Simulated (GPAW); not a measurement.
# GaP (F-43m) in GPAW: further runs

Aim: see how the results for GaP move with the level of theory and the settings. Levels: TPSS, rSCAN+D4, SCAN, WC. Tasks: equation of state, band structure.

Everything below comes from runs of GPAW 26.7.0. Logs are shortened: lines on timing, memory, paths and dates and some standing lists are left out, and cuts for length are marked. The log counts tension as positive stress, the text compression.

**Measured values to compare with.**

From “Stacking defects in GaP nanowires: Electronic structure and optical properties”, 2018, arxiv:1810.01194, for a bulk crystal of GaP at 10 K: band gap 2.34 eV (indirect).

From “Phosphorous dimerization in GaP at high pressure”, 2017, arxiv:1709.06667, for a bulk crystal of GaP: bulk modulus 87.5 ± 0.6 GPa.

The results are compared with them further down.

### Step 1. The crystal as given

The structure is cubic, space group F-43m (No. 216). The conventional cell has a = 5.451 Å, b = 5.451 Å, c = 5.451 Å, α = 90.00°, β = 90.00°, γ = 90.00°. Around Ga (site symmetry -43m) lie 4 P at 2.36 Å. P (site symmetry -43m) is surrounded by 4 Ga at 2.36 Å.

### Step 2. Equation of state, TPSS

File run.py:

```python
from ase.eos import EquationOfState
from ase.io import Trajectory, read
from ase.units import GPa
from gpaw import GPAW, PW

atoms = read('GaP.xyz')

traj = Trajectory('eos.traj', 'w')
volumes, energies = [], []
for x in [0.94, 0.96, 0.98, 1.0, 1.02, 1.04, 1.06]:
    a = atoms.copy()
    a.set_cell(atoms.cell * x**(1 / 3), scale_atoms=True)
    calc = GPAW(mode=PW(600),
                xc='MGGA_X_TPSS+MGGA_C_TPSS',
                kpts={'size': (8, 8, 8), 'gamma': True},
                occupations={'name': 'fermi-dirac', 'width': 0.05},
                nbands=11,
                convergence={'density': 1e-05, 'energy': 1e-05},
                eigensolver='davidson',
                maxiter=150,
                txt=f'eos-{x:.2f}.txt')
    a.calc = calc
    energies.append(a.get_potential_energy(force_consistent=True))
    volumes.append(a.get_volume())
    p = -a.get_stress()[:3].mean() / GPa
    calc.write(f'eos-{x:.2f}.gpw')
    traj.write(a)
    print(f'{x:.2f} {volumes[-1]:10.4f} A^3 {energies[-1]:14.6f} eV {p:9.3f} GPa', flush=True)

v0, e0, B = EquationOfState(volumes, energies, eos='birchmurnaghan').fit()
print(f'V0 = {v0:.4f} A^3, E0 = {e0:.6f} eV, B0 = {B / GPa:.2f} GPa')
```

File GaP.xyz:

```xyz
2
Lattice="0.0000000000 2.7252500000 2.7252500000 2.7252500000 0.0000000000 2.7252500000 2.7252500000 2.7252500000 0.0000000000" Properties=species:S:1:pos:R:3 pbc="T T T"
Ga     0.0000000000      0.0000000000      0.0000000000
P      4.0878750000      4.0878750000      4.0878750000
```

Potentials or basis: GPAW PAW data sets (gpaw-data 1.2.1), pw.

The run is started by

```
$ OMP_NUM_THREADS=1 python run.py
```

Log:

```text
__  _  _
 | _ |_)|_||  |
 |__||  | ||/\| - 26.7.0

Input parameters:
  mode=PW(ecut=600.0),
  convergence={'density': 1e-05, 'energy': 1e-05},
  eigensolver=Davidson(niter=2),
  kpts=MonkhorstPack(size=(8, 8, 8), gamma=True),
  maxiter=150,
  nbands=11,
  occupations=Occupations(name='fermi-dirac', width=0.05),
  xc=XC(name='MGGA_X_TPSS+MGGA_C_TPSS')

Diagonalizing LCAO Hamiltonian
Converting LCAO to pw mode

                    P

       Ga

Atoms  # Å, Bohr magnetons
|   | symbol |        x |        y |        z |    initial magnetic moments |
|---|--------|----------|----------|----------|-----------------------------|
| 0 |     Ga | 0.000000 | 0.000000 | 0.000000 | ( 0.0000,  0.0000,  0.0000) |
| 1 |      P | 4.004426 | 4.004426 | 4.004426 | ( 0.0000,  0.0000,  0.0000) |

Unit cell  # Å
| periodic |        x |        y |        z |  lengths |    angles |
|----------|----------|----------|----------|----------|-----------|
|      yes | 0.000000 | 2.669617 | 2.669617 | 3.775409 | 60.000000 |
|      yes | 2.669617 | 0.000000 | 2.669617 | 3.775409 | 60.000000 |
|      yes | 2.669617 | 2.669617 | 0.000000 | 3.775409 | 60.000000 |

Number of symmetries: 24
Symmetry operations  # r_c * U_cc + t_c -> r_c
|    | kind |            matrix            |
|----|------|------------------------------|
|  0 |  E   |  1, 0, 0,  0, 1, 0,  0, 0, 1 |
|  1 |  σ   |  1, 0, 0,  0, 0, 1,  0, 1, 0 |
|  2 |  σ   |  1, 0,-1,  0, 1,-1,  0, 0,-1 |
|  3 |  C3  |  1, 0,-1,  0, 0,-1,  0, 1,-1 |
|  4 |  C3  |  1,-1, 0,  0,-1, 1,  0,-1, 0 |
|  5 |  σ   |  1,-1, 0,  0,-1, 0,  0,-1, 1 |
|  6 |  σ   |  0, 1, 0,  1, 0, 0,  0, 0, 1 |
|  7 |  C3  |  0, 1, 0,  0, 0, 1,  1, 0, 0 |
|  8 |  C2  |  0, 1,-1,  1, 0,-1,  0, 0,-1 |
|  9 |  S4  |  0, 1,-1,  0, 0,-1,  1, 0,-1 |
| 10 |  C3  |  0, 0, 1,  1, 0, 0,  0, 1, 0 |
| 11 |  σ   |  0, 0, 1,  0, 1, 0,  1, 0, 0 |
| 12 |  S4  |  0, 0,-1,  1, 0,-1,  0, 1,-1 |
| 13 |  C3  |  0, 0,-1,  0, 1,-1,  1, 0,-1 |
| 14 |  S4  |  0,-1, 1,  1,-1, 0,  0,-1, 0 |
| 15 |  C2  |  0,-1, 1,  0,-1, 0,  1,-1, 0 |
| 16 |  C3  |  0,-1, 0,  1,-1, 0,  0,-1, 1 |
| 17 |  S4  |  0,-1, 0,  0,-1, 1,  1,-1, 0 |
| 18 |  S4  | -1, 1, 0, -1, 0, 1, -1, 0, 0 |
| 19 |  C3  | -1, 1, 0, -1, 0, 0, -1, 0, 1 |
| 20 |  C3  | -1, 0, 1, -1, 1, 0, -1, 0, 0 |
| 21 |  S4  | -1, 0, 1, -1, 0, 0, -1, 1, 0 |
| 22 |  σ   | -1, 0, 0, -1, 1, 0, -1, 0, 1 |
| 23 |  C2  | -1, 0, 0, -1, 0, 1, -1, 1, 0 |

BZ-sampling:
  Number of BZ points: 512
  Number of IBZ points: 29

  Monkhorst-Pack size: [8, 8, 8]
  Monkhorst-Pack shift: [0.0625, 0.0625, 0.0625]

K-points  # in reciprocal-cell coordinates
|     |                                coordinates |     weight |
|-----|--------------------------------------------|------------|
|   0 | (  0.00000000,   0.00000000,   0.00000000) | 0.00195312 |
|   1 | (  0.12500000,   0.12500000,   0.00000000) | 0.01171875 |
|   2 | (  0.12500000,   0.12500000,   0.12500000) | 0.01562500 |
|   3 | (  0.25000000,   0.12500000,   0.12500000) | 0.02343750 |
|   4 | (  0.25000000,   0.25000000,   0.00000000) | 0.01171875 |
|   5 | (  0.25000000,   0.25000000,   0.12500000) | 0.04687500 |
|   6 | (  0.25000000,   0.25000000,   0.25000000) | 0.01562500 |
|   7 | (  0.37500000,   0.25000000,  -0.37500000) | 0.04687500 |
|   8 | (  0.37500000,   0.25000000,   0.12500000) | 0.04687500 |
|   9 | (  0.37500000,   0.25000000,   0.25000000) | 0.04687500 |
| ... |                                            |            |
|  28 | (  0.50000000,   0.50000000,   0.50000000) | 0.00781250 |

Plane wave coefficients: 1287
Cutoff: 600.0 eV

Spin-components: 1 (collinear spins)
Bands:           11
Projectors:      10
Spin-degeneracy: 2
Datatype:        complex128

Parallelization:
  kpt:    1
  domain: 1
  band:   1

Density:
  Valence electrons: 8.0
  Components: 1
  Grid points: [24 24 24]
  Charge: 0.0  # |e|

Potential:
  Grid points: [24 24 24]

species:
  Ga:
    name:    Gallium
    Z:       31.0
    valence: 3
    core:    28
    charge:  0.0  # [|e|]
    compensation charges:
      type: gauss
      rc: 0.37  # [Å]
      lmax: 2
    cutoffs:
      filter: 2.06  # [Å]
      core: 4.17  # [Å]
    projectors
    | kind |    occ | energy [eV] | rcut [Å] |
    |------|--------|-------------|----------|
    |   4s |  2.000 |      -8.945 |    1.164 |
    |   4p |  1.000 |      -2.580 |    1.164 |
    |    s |        |      18.266 |    1.164 |
    |    p |        |      24.631 |    1.164 |
    |    d |        |       0.000 |    1.164 |

    Using partial waves for Ga as LCAO basis

  P:
    name:    Phosphorus
    Z:       15.0
    valence: 5
    core:    10
    charge:  0.0  # [|e|]
    compensation charges:
      type: gauss
      rc: 0.30  # [Å]
      lmax: 2
    cutoffs:
      filter: 1.69  # [Å]
      core: 1.81  # [Å]
    projectors
    | kind |    occ | energy [eV] | rcut [Å] |
    |------|--------|-------------|----------|
    |   3s |  2.000 |     -13.968 |    0.953 |
    |   3p |  3.000 |      -5.506 |    0.953 |
    |    s |        |      13.244 |    0.953 |
    |    p |        |      21.705 |    0.953 |
    |    d |        |       0.000 |    0.953 |

    Using partial waves for P as LCAO basis

Reference energy: -62187.585188  # eV

eigensolver:
  Davidson
  Converge bands: occupied
  niter=2

density mixing:
  MSR1-Mixer
  Pratt-step length: 0.05
  Maximum mixing coefficient: 0.75
  Old densities: 10
  SVD Regularization: 0.005
  Good broyden scale: 1.0
  Trust region scale: 1.0
  Backstep threshold: 4.0
  History deletion threshold: 6.0
  Fourier metric: weight=20.0, sigma=0.015

occupation numbers:
  Fermi-Dirac:
    width: 0.0500  # eV

poisson solver:
  ecut: 4800.0  # eV

xc functional:
  name: MGGA_X_TPSS+MGGA_C_TPSS with 2 nearest neighbor stencil

convergence criteria:
- Maximum integral of absolute [dens]ity change: 1e-05 electrons / valence electron
- Maximum [total energy] change in last 3 cyles: 1e-05 eV / valence electron
- Maximum integral of absolute [eigenst]ate change: 4e-08 eV^2 / valence electron
maximum number of iterations: 150

SCF iterations
|iter     | |      energy | eigst |  dens |
|---------|-|-------------|-------|-------|
|iter:   1| |   42.791934 | +2.79 |       |
|iter:   2| |  -21.093281 | +0.22 | -0.74 |
|iter:   3| |  -21.130974 | -1.68 | -0.79 |
|iter:   4| |  -21.051234 | -2.72 | -0.82 |
|iter:   5| |  -21.211367 | -1.11 | -0.88 |
|iter:   6| |  -21.685236 | -1.72 | -0.97 |
|iter:   7| |  -21.853255 | -2.57 | -0.74 |
|iter:   8| |  -21.354841 | -2.14 | -0.68 |
|iter:   9| |  -21.150336 | -2.34 | -0.83 |
|iter:  10| |  -21.096822 | -2.96 | -0.97 |
|iter:  11| |  -21.021851 | -2.71 | -1.04 |
|iter:  12| |  -20.947882 | -2.14 | -1.19 |
|iter:  13| |  -20.950231 | -3.03 | -1.92 |
|iter:  14| |  -20.950467 | -4.27 | -2.92 |
|iter:  15| |  -20.950480 | -5.39 | -3.46 |
|iter:  16| |  -20.950481c| -6.44 | -4.02 |
|iter:  17| |  -20.950481c| -7.50c| -4.62 |
|iter:  18| |  -20.950481c| -8.53c| -5.20c|

Converged in 18 steps
Energy contributions relative to reference atoms: (reference = -62187.585188)

Energy contributions:
  Kinetic:          30.323616
  Coulomb:         -26.038892
  Zero:              0.021805
  External:          0.000000
  Xc:              -25.257010
  Entropy:          -0.000000
  Spinorbit:         0.000000
  ----------------------------
  Free energy:     -20.950481
  Extrapolated:    -20.950481

dipole moment: (-10.471352, -10.471352, -10.471352)  # |e|*Ang

Fermi level: 6.346
Eigenvalues  # (at kpt = [0.000, 0.000, 0.000])
| band index |      eig [eV] | occ [0-2] |
|------------|---------------|-----------|
|          0 |        -7.567 |     2.000 |
|          1 |         5.586 |     2.000 |
|          2 |         5.586 |     2.000 |
|          3 |         5.586 |     2.000 |
|          4 |         8.156 |     0.000 |
|          5 |         9.649 |     0.000 |
|          6 |         9.649 |     0.000 |
|          7 |         9.649 |     0.000 |
|          8 |        14.800 |     0.000 |
|          9 |        15.576 |     0.000 |
|         10 |        15.576 |     0.000 |

Gap: 1.536 eV
Transition (v -> c):
  (s=0, k=0, n=3, [0.00, 0.00, 0.00]) -> (s=0, k=24, n=4, [0.50, 0.50, 0.00])
Direct/indirect transitions are different
Direct gap: 2.570 eV
Transition at: (s=0, k=0, n=3, [0.00, 0.00, 0.00])

Stress tensor  # eV/Ang^3
|         x |         y |         z |
|-----------|-----------|-----------|
| -0.068570 | -0.000000 |  0.000000 |
| -0.000000 | -0.068570 |  0.000000 |
|  0.000000 |  0.000000 | -0.068570 |

# Writing to eos-0.94.gpw (mode='')
```

Run time: 3.2 min. Hardware: 1 thread of AMD EPYC 9R14 (Zen 4), shared host; peak memory 0.63 GiB.

Results:

| Property | Result |
| --- | --- |
| Equilibrium volume | 21.17 Å³/atom (rough: see the caveat) |
| Bulk modulus | 81 GPa (rough) |

Energy against volume, from the lowest point:
```tsv
volume (Å³/atom)	energy (meV/atom)
19.026	66.55
19.431	42.04
19.836	23.73
20.240	10.98
20.645	3.24
21.050	0.00
21.455	0.80
```

Caveat: the data sets keep Ga 3d, Li 1s and Be 1s frozen, and some such compounds lay over 1.5 % in volume off other programs; the PAW data sets were made with another functional, which shifts forces and pressure a little.

(Continued in part 2 of 2.)
